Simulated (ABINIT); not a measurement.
The system is HgS.

```
Hg S
1.0
     0.00000    2.79076    2.79076
     2.79076    0.00000    2.79076
     2.79076    2.79076    0.00000
Hg S
1 1
Direct
  0.00000 0.00000 0.00000
  0.50000 0.50000 0.50000
```

Measurements of this composition are mostly on another form, of space group No. 152.

Base run:

| Item | Value |
| --- | --- |
| Program | ABINIT 10.8.3 (patched build) |
| Functional | PBE |
| Potentials or basis | PseudoDojo NC SR PBE v0.4.1 standard |
| Cutoff | 816 eV |
| k mesh | 6 × 6 × 6 |
| Occupations | fermi-dirac, width 0.05 eV |
| Spin | no spin polarisation |

Its results: band gap on the k mesh none (metal or under the smearing width); pressure -0.6 GPa.

Problem. After a change of settings the same cell gave: band gap on the k mesh none (metal or under the smearing width); pressure -4.5 GPa. Which change was it?
A. cutoff from 816 eV to 898 eV
B. functional from PBE to PBEsol; potentials or basis from PseudoDojo NC SR PBE v0.4.1 standard to JTH PAW PBE v2.0; cutoff from 816 eV to 435 eV; valence electrons from 26 to 18
C. functional from PBE to LDA; potentials or basis from PseudoDojo NC SR PBE v0.4.1 standard to PseudoDojo NC SR LDA v0.4.1 standard

Solution. B.

Caveats: the PAW data sets were made with another functional, which shifts forces and pressure a little (some runs).

Wall time of the runs with 2 atoms in the input: PBEsol single point, 18 s on one thread of Arm Neoverse V2; LDA single point, 18 s on one thread of Arm Neoverse V2; PBE single point (2 runs), 24 to 25 s each on one thread of Arm Neoverse V1. Launch command: `abinit run.abi > log 2>&1`. This isn't a like-for-like benchmark. The hosts were shared with other jobs, which can slow a run.
